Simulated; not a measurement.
Energy ranking of MoIr3 structures

Theory: DFT PBE, scalar-relativistic, plane waves, PAW. All cells share a 420 eV cutoff and Γ-centred k meshes spaced at most 0.3 Å⁻¹ (0.19 for metals, 2π included).

All energies are static (0 K, no zero-point motion). Only the structures computed here compete, so a lower one can exist. The k mesh leaves about 4 meV/atom of noise in metals. Spin–orbit coupling is left out. No run is spin-polarised.

```tsv
#	started from	space group	atoms	V (Å³/atom)	ΔE (meV/atom)	gap on mesh (eV)
1	database cell	P6_3/mmc (No. 194)	8	14.6	0	0.00
2	Cu3Au (L1_2) type	Pm-3m (No. 221)	4	14.7	67	0.00
3	Li3N type	P6/mmm (No. 191)	4	21.0	1908	0.00
```

The lowest structure: Space group P6_3/mmc (No. 194), hexagonal, a = 5.537 Å, c = 4.413 Å. Around Mo lie 12 Ir at 2.73–2.77 Å; Ir has 8 Ir at 2.72–2.77 Å and 4 Mo at 2.73–2.77 Å. Its energy against the elements is -0.34 eV/atom. Formation energies are uncorrected and refer to the lowest elemental structures computed at the same level.

Space group P6_3/mmc (No. 194). a = 5.537 Å, b = 5.537 Å, c = 4.413 Å, α = 90.00°, β = 90.00°, γ = 120.00°
| atom | site | symmetry | x | y | z |
| --- | --- | --- | --- | --- | --- |
| Mo | 2c | -6m2 | 0.3333 | 0.6667 | 0.2500 |
| Ir | 6h | mm2 | 0.8336 | 0.6672 | 0.2500 |

The second: Space group Pm-3m (No. 221), cubic, a = 3.886 Å. Mo is coordinated by 12 Ir at 2.75 Å; Ir has 4 Mo at 2.75 Å and 8 Ir at 2.75 Å.

Timing: 7 of the runs behind this needed 2.9 s to 3.6 min of wall time each (median 12 s), on 1 to 4 threads of various Arm Neoverse and Intel Xeon processors (where recorded). Launch command of the longest: `dft run input.yaml --threads 1 --pin off --max-ram 2560MiB --backend cpu --events-out ev --progress --plain --runs-dir out`. Some hosts were shared with other jobs. The program was a development build.
